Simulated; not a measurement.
How much do the gradients of LiC₂N₃ depend on the method?

Cell: a Materials Project structure (computed, not necessarily an observed phase), taken as it stands.

Space group P2/c (No. 13); a = 5.3696, b = 5.3165, c = 11.9436 Å, β = 101.34°.

| site | Wyckoff | site symmetry | x | y | z |
| --- | --- | --- | --- | --- | --- |
| Li1 | 2c | -1 | 0.0000 | 0.5000 | 0.5000 |
| Li3 | 2e | 2 | 0.0000 | 0.4133 | 0.7500 |
| C5 | 4g | 1 | 0.5443 | 0.2980 | 0.1097 |
| C9 | 4g | 1 | 0.2410 | 0.0030 | 0.6168 |
| N13 | 4g | 1 | 0.2511 | 0.6113 | 0.8758 |
| N17 | 4g | 1 | 0.3108 | 0.2192 | 0.0894 |
| N21 | 4g | 1 | 0.1570 | 0.1990 | 0.6374 |

One atom of each set is listed.

First run. The numbers come from a DFT calculation (PBE, plane waves and PAW, scalar-relativistic, 420 eV cutoff, Γ-centred 5×5×3 k-points, Fermi–Dirac smearing 0.02 eV).

```tsv
site	V_zz (10²¹ V/m²)	η
Li1	-0.050	0.11
Li3	-0.089	0.07
C5	-2.48	0.11
C9	-2.42	0.09
N13	-3.08	0.89
N17	7.87	0.39
N21	-3.20	0.83
```

Second run. The same atoms and settings, except that the functional is r2SCAN and the cutoff is 500 eV.

(1) What does the second run give?

Answers

(1) 

| site | V_zz | η | change of V_zz |
| --- | --- | --- | --- |
| Li1 | -0.044 | 0.22 | +0.01 |
| Li3 | -0.081 | 0.08 | +0.01 |
| C5 | -2.87 | 0.10 | -0.39 |
| C9 | -2.81 | 0.08 | -0.39 |
| N13 | -3.04 | 0.96 | +0.04 |
| N17 | 8.12 | 0.40 | +0.25 |
| N21 | -3.16 | 0.89 | +0.04 |

The largest change of V_zz is on C5, from -2.48 to -2.87. In per cent, |V_zz| changes by +16 on C, -1 to +3 on N (all sites that start above 0.5).

With these PAW files V_zz is typically within 2 to 3 % of all-electron values, but misses above 10 % occur on Li.
For the first run: The largest force is 0.4 eV/Å, so the atoms aren't at the calculated equilibrium and relaxing them would move these values.
For the second run: At this cell the principal stresses reach 5 GPa in size with r2SCAN, which can matter for small gradients. The largest force is 1.2 eV/Å, so the atoms aren't at the calculated equilibrium and relaxing them would move these values.

Of two timed runs behind this (inputs of 24 atoms), the shorter took 36 s of wall time and the longer 64 s, on one thread of Intel Xeon 6975P-C (Granite Rapids). Launch command: `dft run input.yaml --threads 1 --pin off --max-ram 2560MiB --backend cpu --events-out ev --progress --plain --runs-dir out`. The hosts were shared, so the times are rough. The program was a development build.
